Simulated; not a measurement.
## TaCo3: pressure against volume

TaCo3, Pm-3m, a = 3.619 Å. The structure is a COD entry; whether it is the stable form wasn't checked. The program: r2SCAN, PAW, 500 eV, Γ-centred 12×12×12 mesh on 4 atoms, Gaussian smearing 0.10 eV; collinear spin, largest moment 0.8 μB. Symmetry fixes shape and atoms, so the cell is only scaled; pressure is positive in compression.

| V (Å³/atom) | P (GPa) |
| --- | --- |
| 10.782 | 29.00 |
| 11.137 | 17.83 |
| 11.492 | 8.20 |
| 11.848 | 0.01 |
| 12.203 | -6.95 |
| 12.559 | -12.83 |
| 13.033 | ? |

Q: Take V0 = 11.848 Å³/atom, count pressures from its P0 = 0.01 GPa, fit the third-order Birch–Murnaghan form to the other rows, and predict the missing pressure.

A: With the Eulerian strain f = ½[(V0/V)^(2/3) − 1] and y = (P − P0)/[3f(1 + 2f)^(5/2)], the form is the line y = B0 + 1.5 B0 (B0′ − 4) f. Rows (f, y): 0.03244, 254.6; 0.02106, 254.4; 0.01027, 252.6; -0.00974, 250.2; -0.01905, 247.6. Means f = 0.006996, y = 251.88; Σ(Δf)² = 0.001814, ΣΔfΔy = 0.2466; the slope is their ratio. y = 250.9 + 135.9 f GPa, so B0 = 250.9 GPa and B0′ = 4 + 2 × (135.9)/(3 × 250.9) = 4.36. At V = 13.033, f = -0.03079, y = 246.72 and P = -19.43 GPa. The run gave -19.25 GPa, so the fit is 0.18 GPa too low, a small miss on the scale of the series. The form still works here, 27 % of the fitted range beyond its end. Note that the largest moment runs from 0.75 to 0.92 μB along the series.

The largest moment runs from 0.75 to 0.92 μB along the series, so B0 and B0′ hold the change of the moment too.

The state reached may not be the lowest one. Spin–orbit coupling is left out, which can shift energies with elements as heavy as these.

Wall-clock times with 4 atoms in the input, where recorded: r2SCAN single point (6 runs), 63 s to 1.8 min each; r2SCAN cell relaxation, 3 min. They ran on one thread of Arm Neoverse V1 or virtual AMD Turin (Zen 5). Launch command: `dft run input.yaml --threads 1 --pin off --max-ram 2560MiB --backend cpu --events-out ev --progress --plain --runs-dir out`. Each time covers all that its run computed. The hosts were shared, and the program was a development build.
